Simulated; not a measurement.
Crystal: Ti3AlC.

```
Ti Al C
1.0
     4.16994    0.00000    0.00000
     0.00000    4.16994    0.00000
     0.00000    0.00000    4.16994
Ti Al C
3 1 1
Direct
  0.00000 0.50000 0.50000
  0.50000 0.00000 0.50000
  0.50000 0.50000 0.00000
  0.00000 0.00000 0.00000
  0.50000 0.50000 0.50000
```

The cell comes from a database or a generator and needn't be the stable form of this composition.

A run of the program on this cell left the log below. Logs are shortened: lines on timing, memory, paths and dates and some standing lists are left out, and cuts for length are marked.

```text
Warning: RAYON_NUM_THREADS=2 ignored (pool sized by the plan → 2); use --threads N
Engine: dft, aarch64-unknown-linux-gnu
Pseudopotentials: kind: paw
Pseudopotential: Ti, paw, valence charge 12, recommended cutoff 420 eV (normal), Ti.paw
Pseudopotential: Al, paw, valence charge 3, recommended cutoff 420 eV (normal), Al.paw
Pseudopotential: C, paw, valence charge 4, recommended cutoff 420 eV (normal), C.paw
Functional definition: PBEsol
  exchange = pbesol_x
  correlation = pbesol_c
Crystal: 5 atoms, lattice volume = 72.508 Å³
Basis set: ecut = 420 eV, 1365 PW (Γ), exchange–correlation on 60×60×60 points (8 copies of the dense FFT grid, shifted against one another)
Bands: 27, of which v1, the nominal top of the filled ones, is band 22 counted from 1 (21 counted from 0)
Symmetry: 48 space group operations
Space group: Pm-3m (ITA 221), of the structure as read, at distance tolerance 4.2e-5 Å
k-points: 10 of 125
Non-local potential: Ti, projectors of the file, l = 0: 3, l = 1: 2, l = 2: 3, l = 3: 1
Non-local potential: Al, projectors of the file, l = 0: 2, l = 1: 2, l = 2: 1
Non-local potential: C, projectors of the file, l = 0: 2, l = 1: 2, l = 2: 1
PAW form: soft (Blöchl's): semilocal exchange-correlation on the pseudo side does not see the compensation charge
PAW frozen core: Ti, regenerated for the run's functional, and the local potential with it (the file was generated under x = pbe(κ = 0.804, μ = 0.2195149727645171), c = pbe(β = 0.06672455060314922))
PAW frozen core: Al, regenerated for the run's functional, and the local potential with it (the file was generated under x = pbe(κ = 0.804, μ = 0.2195149727645171), c = pbe(β = 0.06672455060314922))
PAW frozen core: C, regenerated for the run's functional, and the local potential with it (the file was generated under x = pbe(κ = 0.804, μ = 0.2195149727645171), c = pbe(β = 0.06672455060314922))
PAW one-centre angular grid: Ti, 590 points (default); XC on 64 Gauss nodes
PAW one-centre angular grid: Al, 110 points (default); XC on 64 Gauss nodes
PAW one-centre angular grid: C, 110 points (default); XC on 64 Gauss nodes
[... 73 lines left out ...]
  E_band       = -442.935059
  E_kinetic    = 937.493751
  E_local      = -3007.449998  (includes V_loc(G=0)·N_el)
  E_nonlocal   = 63.508129
  E_hartree    = 1271.873635
  E_xc         = -381.612586
  E_vxc        = -458.866360  (∫ρ·V_xc dr)
  E_paw        = -3617.403797  (= ΣΔE_a)
  E_vpaw       = -521.368178  (= ΣTr[D̂ρ^β])
  E_aug_tail   = 0.000306  (compensation charges beyond the density's cutoff)
  E_ewald      = -3462.953776
  E_core_change = 0.458392  (= ΣΔE_core)
  E_smearing   = -0.027004  (= −TS)
  E_closure    = 0.000000  (closes the sum)
  Σ components = -8196.112949   (vs F -8196.112949, Δ=0.00e0)
--- Forces (eV/Å), atoms counted from 1 ---
  atom   1  Ti     0.00000000     0.00000000    -0.00000000
  atom   2  Ti     0.00000000    -0.00000000    -0.00000000
  atom   3  Ti     0.00000000     0.00000000     0.00000000
  atom   4  Al     0.00000000    -0.00000000    -0.00000000
  atom   5  C     -0.00000000     0.00000000    -0.00000000
  max |Σ_I F_I| component: 1.28e-29 eV/Å
--- Stress (GPa, compression-positive) ---
        4.964640       0.000000      -0.000000
        0.000000       4.964640      -0.000000
       -0.000000      -0.000000       4.964640
  P = ⅓ Tr σ = 4.9646 GPa (49.646 kbar)
--- Band table (eV; the first three rows and the last of 10) ---
  k-point 0: bands = ["-43.5765", "-43.4362", "-43.4362", "-20.1808", "-20.1808", "-20.1808", "-19.8571", "-19.8571", "-19.8571", "-19.6720", "-19.6720", "-19.6720", "0.9930", "5.8837", "11.0901", "11.0901", "11.1395", "11.1395", "11.1395", "11.3624", "11.3624", "11.3624", "14.4747", "14.4747", "14.4747", "15.2750", "15.2750"]
  k-point 1: bands = ["-43.5647", "-43.4480", "-43.4361", "-20.1535", "-20.1535", "-20.1382", "-19.8665", "-19.8665", "-19.8605", "-19.7266", "-19.6907", "-19.6907", "1.2715", "6.1391", "9.8514", "10.7400", "10.7400", "11.1501", "11.4373", "11.5052", "11.5077", "11.5077", "13.9691", "14.2421", "14.3812", "14.3812", "15.2871"]
  k-point 2: bands = ["-43.5374", "-43.4754", "-43.4359", "-20.0973", "-20.0973", "-20.0222", "-19.8945", "-19.8945", "-19.8661", "-19.8620", "-19.7203", "-19.7203", "1.8151", "6.5244", "8.9514", "9.8917", "10.4014", "10.4014", "11.4298", "11.4298", "11.7978", "12.2090", "13.7031", "13.8079", "14.5419", "14.5419", "15.0707"]
  k-point 9: bands = ["-43.4913", "-43.4778", "-43.4778", "-20.4052", "-20.1003", "-20.0956", "-20.0956", "-19.7297", "-19.7297", "-19.7152", "-19.6639", "-19.6639", "3.5282", "7.6141", "7.7636", "7.7636", "7.9868", "11.0245", "11.3203", "11.3203", "13.2491", "13.2491", "13.4442", "13.4557", "13.4557", "13.6980", "15.0099"]
--- Relaxed structure (4 steps of the walk, 4 accepted, 1 SCFs on fresh bases) ---
  F+E_penalty+E_count = -8196.11294885 eV   max|allowed force component| = 7.218e-30 eV/Å   (the final SCF, on the basis selected at the relaxed cell)
  cell:  # Å, volume = 68.9876 Å³
    - [4.101319874329916, -6.259272319258516e-34, -8.9876730738071e-34]
    - [-3.6913657267422018e-34, 4.101319874329916, 3.209883240645393e-35]
    - [-6.419766481290786e-34, 3.209883240645393e-35, 4.101319874329916]
  atoms:
    - { symbol: Ti, position: [4.6186064489343536e-36, 0.5, 0.5] }
    - { symbol: Ti, position: [0.5, 2.1168612890922736e-36, 0.5] }
    - { symbol: Ti, position: [0.5, 0.5, 2.5017451598248767e-36] }
    - { symbol: Al, position: [8.467445156238643e-36, -2.886629030578301e-37, -3.848838707425266e-37] }
    - { symbol: C, position: [0.5, 0.5, 0.5] }
```

Task: What input gives this log?

Result: Relaxation of cell and atoms with PBEsol, no spin polarisation. The files as run (others can give the same):

input.yaml
```yaml
crystal:
  lattice:
    - [4.16993733, 0.0, 0.0]
    - [0.0, 4.16993733, 0.0]
    - [0.0, 0.0, 4.16993733]
  atoms:
    - { symbol: Ti, position: [0.0, 0.5, 0.5] }
    - { symbol: Ti, position: [0.5, 0.0, 0.5] }
    - { symbol: Ti, position: [0.5, 0.5, 0.0] }
    - { symbol: Al, position: [0.0, 0.0, 0.0] }
    - { symbol: C, position: [0.5, 0.5, 0.5] }
hamiltonian:
  xc: pbesol
  pseudopotentials: { kind: paw }
kpoints:
  mp_grid: { grid: [5, 5, 5] }
scf:
  occupations: { method: fermi_dirac, width: 0.05 }
output:
  forces: true
  stress: true
  eigenvalues: true
  write_density: true
  write_potential: true
  elf: true
  volumetric_format: npy
relax:
  f_tol: 0.01
  max_steps: 40
  cell: { stress_tol: 0.05, p_target: 5.0 }
```

Potentials or basis: built-in PAW.
The run is started by
```console
$ dft run input.yaml --threads 2 --pin off --max-ram 5632MiB --backend cpu --events-out ev --progress --plain --runs-dir out
```

Caveat: the plane-wave basis is chosen anew once the cell has moved, so the energies of steps on either side of that aren't comparable; the PAW data sets come from PBE, with cores solved anew for the run's functional, which leaves a small shift of forces and pressure.

Timing: the PBEsol cell relaxation behind this (5 atoms in its input) took 3.6 s of wall time on 2 threads of Arm Neoverse V2, with a peak memory of 0.34 GiB. The host was shared, and the program was a development build.
